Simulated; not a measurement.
A run on Mo2N that went wrong

Someone meant to compute Mo2N with r2SCAN, plane waves and PAW and wrote this input.

```yaml
crystal:
  lattice:
    - [1.4407811828, 0.8318354038, 5.0020960731]
    - [-1.4407811828, 0.8318354038, 5.0020960731]
    - [0.0, -1.6636708075, 5.0020960731]
  atoms:
    - { symbol: Mo, position: [0.24289148, 0.24289148, 0.24289148] }
    - { symbol: Mo, position: [0.75710852, 0.75710852, 0.75710852] }
    - { symbol: "N", position: [0.0, 0.0, 0.0] }
basis:
  ecutwfc: 90
kpoints:
  mp_grid: { grid: [18, 18, 18] }
hamiltonian:
  xc: r2scan
scf:
  occupations: { method: gaussian, width: 0.1 }
  max_iter: 68
output:
  forces: true
  stress: true
  eigenvalues: true
```

Command:

```bash
dft run input.yaml --threads 1 --pin off --max-ram 2560MiB --backend cpu --events-out ev --progress --plain --runs-dir out
```

From the log (HF is the Harris–Foulkes energy, dr2 the density residual in eV):

```text
Crystal: 3 atoms, lattice volume = 35.970 Å³
Basis set: ecut = 90 eV, 61 PW (Γ), FFT grids on a1−a3, a2−a3, a3, exchange–correlation on 60×60×72 points (64 copies of the dense FFT grid, shifted against one another)
Bands: 21, of which v1, the nominal top of the filled ones, is band 17 counted from 1 (16 counted from 0)
Symmetry: 12 space group operations
Space group: R-3m (ITA 166), of the structure as read, at distance tolerance 3.3e-5 Å
k-points: 580 of 5832
PAW frozen core: Mo, regenerated for the run's functional (the file was generated under x = pbe(κ = 0.804, μ = 0.2195), c = pbe(β = 0.0667))
PAW frozen core: N, regenerated for the run's functional (the file was generated under x = pbe(κ = 0.804, μ = 0.2195), c = pbe(β = 0.0667))
Initial density: superposition of atomic densities, corrected by the library's trained network
SCF iter   1: HF=-10132.339484 eV  Δρ=5.84e-1  dr2=9.63e1  dr2_τ=2.29e1
SCF iter   2: HF=-10095.368609 eV  Δρ=3.71e-1  dr2=4.01e1  dr2_τ=6.80e-1
SCF iter   3: HF=-10070.120538 eV  Δρ=3.94e-2  dr2=4.78e-1  dr2_τ=3.71e-2
SCF iter   4: HF=-10070.108346 eV  Δρ=6.58e-3  dr2=1.01e-2  dr2_τ=1.77e-3
SCF iter   5: HF=-10070.112147 eV  Δρ=1.38e-3  dr2=9.93e-4  dr2_τ=4.56e-5
SCF iter   6: HF=-10070.112289 eV  Δρ=2.99e-4  dr2=6.27e-5  dr2_τ=1.62e-6
SCF iter   7: HF=-10070.112282 eV  Δρ=6.16e-5  dr2=1.57e-6  dr2_τ=3.04e-8
SCF iter   8: F=-10070.112282 eV  HF=-10070.112282 eV  Δρ=1.04e-5  dr2=6.20e-8  dr2_τ=9.23e-10
SCF 1 converged in 8 iterations: F = -10070.112282 eV  dr2 = 6.20e-8
SCF converged after 8 iterations
Free energy (F): -10070.112282 eV
E sigma→0 (E₀):  -10070.108234 eV
Entropy (-TS):   -0.008097 eV (-2.699 meV/atom)
Fermi energy:    26.104709 eV
--- Forces (eV/Å), atoms counted from 1 ---
  atom   1  Mo     0.00000000     0.00000000    10.81229685
  atom   2  Mo     0.00000000    -0.00000000   -10.81229685
  atom   3  N     -0.00000000     0.00000000    -0.00000000
--- Stress (GPa, compression-positive) ---
       88.215984       0.000000       0.000000
        0.000000      88.215984      -0.000000
       -0.000000      -0.000000      23.232575
  P = ⅓ Tr σ = 66.5548 GPa (665.548 kbar)
```

**Question.** Which fault does the input hold?
A. Fixed occupations on a metal
B. Lattice vectors converted from bohr twice
C. Cartesian positions typed as fractional ones
D. One k-point for a metal
E. A cutoff far under the potentials' need

**Answer.** E. The plane waves can't represent the pseudo-wavefunctions. The cure is the recommended cutoff.

Mended input, as a difference (which also takes the iteration limit of the reference run):

```diff
 basis:
-  ecutwfc: 90
+  ecutwfc: 500
 scf:
-  max_iter: 68
```

With the mended input the run converges and gives a largest force of 0.013 eV/Å, a pressure of -0.94 GPa. The faulty run's energy lay 83.60 eV per atom higher.

Time of the mended run: 47 s on 1 thread of Intel(R) Xeon(R) Platinum 8259CL CPU @ 2.50GHz (Skylake/Cascade Lake), with other jobs on the host, peak memory 0.82 GiB.